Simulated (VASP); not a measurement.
# CsSnBr₃: forms and broadenings of the independent-particle spectrum

CsSnBr₃, Pm-3m (no. 221), 5 atoms in the cell. PBE, independent-particle dielectric function; PAW potentials Cs_sv, Sn_d, Br (PBE set).

## Input

INCAR.step1:
```
SYSTEM = CsSnBr3
PREC     = Accurate       ! precision mode
ENCUT    = 280            ! plane-wave cutoff, eV
ISMEAR   = 0              ! smearing method
SIGMA    = 0.02           ! smearing width, eV
EDIFF    = 1E-8           ! SCF threshold, eV
LASPH    = .TRUE.         ! aspherical terms in the spheres
KPAR     = 4            
LWAVE    = .FALSE.        ! write WAVECAR
LCHARG   = .FALSE.        ! write CHGCAR
LEPSILON = .TRUE.         ! dielectric tensor by DFPT
```

INCAR.step2, as INCAR.step1 but for:
```
- LWAVE = .FALSE.
- LEPSILON = .TRUE.
+ LWAVE = .TRUE.
+ NBANDS = 78
```

INCAR.step3, as INCAR.step2 but for:
```
- EDIFF = 1E-8
- LWAVE = .TRUE.
+ EDIFF = 1E-7
+ LWAVE = .FALSE.
+ LOPTICS = .TRUE.
+ NEDOS = 2000
+ CSHIFT = 0.1
+ ALGO = None
+ NELM = 1
+ ISTART = 1
```

INCAR.step4, as INCAR.step3 but for:
```
+ LNABLA = .TRUE.
```

INCAR.step5, as INCAR.step4 but for:
```
- LNABLA = .TRUE.
+ LPEAD = .TRUE.
+ IPEAD = 1
```

INCAR.step6, as INCAR.step5 but for:
```
- IPEAD = 1
+ IPEAD = 3
```

INCAR.step7 changes the same tag again: IPEAD = 4.

INCAR.step8, as INCAR.step7 but for:
```
- CSHIFT = 0.1
- LPEAD = .TRUE.
- IPEAD = 4
+ CSHIFT = 0.03
```

INCAR.step9, as INCAR.step8 but for:
```
- CSHIFT = 0.03
+ CSHIFT = 0.3
```

INCAR.step10 changes the same tag again: CSHIFT = 0.05.

INCAR.step11, as INCAR.step10 but for:
```
- ISMEAR = 0
- CSHIFT = 0.05
+ ISMEAR = -5
+ CSHIFT = 0.1
```

INCAR.step12, as INCAR.step11 but for:
```
- ISMEAR = -5
- SIGMA = 0.02
+ ISMEAR = 0
+ SIGMA = 0.2
```

INCAR.step13, as INCAR.step12 but for:
```
- SIGMA = 0.2
+ SIGMA = 0.02
+ OMEGAMAX = 12
```

INCAR.step14, as INCAR.step13 but for:
```
- OMEGAMAX = 12
+ OMEGAMAX = 60
```

KPOINTS:
```
k-points
0
Gamma
  8 8 8
```

POSCAR:
```
CsSnBr3
1.0
    5.8390056100      0.0000000000      0.0000000000
    0.0000000000      5.8390056100      0.0000000000
    0.0000000000      0.0000000000      5.8390056100
Cs Sn Br
1 1 3
Direct
    0.0000000000      0.0000000000      0.0000000000
    0.5000000000      0.5000000000      0.5000000000
    0.0000000000      0.5000000000      0.5000000000
    0.5000000000      0.5000000000      0.0000000000
    0.5000000000      0.0000000000      0.5000000000
```

Commands (each step's output is kept before the next begins):
```
cat potpaw_PBE.64/Cs_sv/POTCAR potpaw_PBE.64/Sn_d/POTCAR potpaw_PBE.64/Br/POTCAR > POTCAR
cp INCAR.step1 INCAR
mpirun -np 4 vasp_std > vasp.out
rm WAVECAR CHG
cp INCAR.step2 INCAR
mpirun -np 4 vasp_std > vasp.out
cp INCAR.step3 INCAR
mpirun -np 4 vasp_std > vasp.out
cp INCAR.step4 INCAR
mpirun -np 4 vasp_std > vasp.out
cp INCAR.step5 INCAR
mpirun -np 4 vasp_std > vasp.out
cp INCAR.step6 INCAR
mpirun -np 4 vasp_std > vasp.out
cp INCAR.step7 INCAR
mpirun -np 4 vasp_std > vasp.out
cp INCAR.step8 INCAR
mpirun -np 4 vasp_std > vasp.out
cp INCAR.step9 INCAR
mpirun -np 4 vasp_std > vasp.out
cp INCAR.step10 INCAR
mpirun -np 4 vasp_std > vasp.out
cp INCAR.step11 INCAR
mpirun -np 4 vasp_std > vasp.out
cp INCAR.step12 INCAR
mpirun -np 4 vasp_std > vasp.out
cp INCAR.step13 INCAR
mpirun -np 4 vasp_std > vasp.out
cp INCAR.step14 INCAR
mpirun -np 4 vasp_std > vasp.out
```

## Result

- Direct gap on the mesh (eV): 0.50
- Gap on the mesh (eV): 0.50
- Bands: 78

One ground state, settings moved in the last step alone:

| Settings | ε at zero frequency | Mean energy of the absorption, weighted by Im ε (eV) | Time (s) |
|---|---|---|---|
| longitudinal form, CSHIFT 0.1 | 9.27 | 5.46 | 7 |
| transversal form (LNABLA) | 9.30 | 5.49 | 7 |
| finite differences (LPEAD), order 1 | 6.40 | 6.01 | 9 |
| finite differences (LPEAD), order 3 | 6.94 | 5.83 | 15 |
| finite differences (LPEAD), order 4 | 7.00 | 5.82 | 18 |
| CSHIFT 0.3 | 8.70 | 5.58 | 7 |
| tetrahedron method | 7.54 | 5.60 | 8 |
| SIGMA 0.2 | 9.23 | 5.48 | 9 |
| OMEGAMAX 12, which cuts the spectrum short | 8.82 | 5.42 | 7 |
| OMEGAMAX 60 | 9.27 | 5.46 | 7 |

The mean energy covers the spectrum up to 12 eV.

On the same mesh, density-functional perturbation theory with local fields gives ε = 8.93.

Limits: Spin-orbit coupling is left out, which can matter with atoms this heavy; the forms differ widely, so ε isn't converged on this mesh.

VASP 6.6.1 took 408 s on 4 cores (Intel Xeon Platinum 8259CL @ 2.50GHz (Skylake/Cascade Lake)), a shared host.
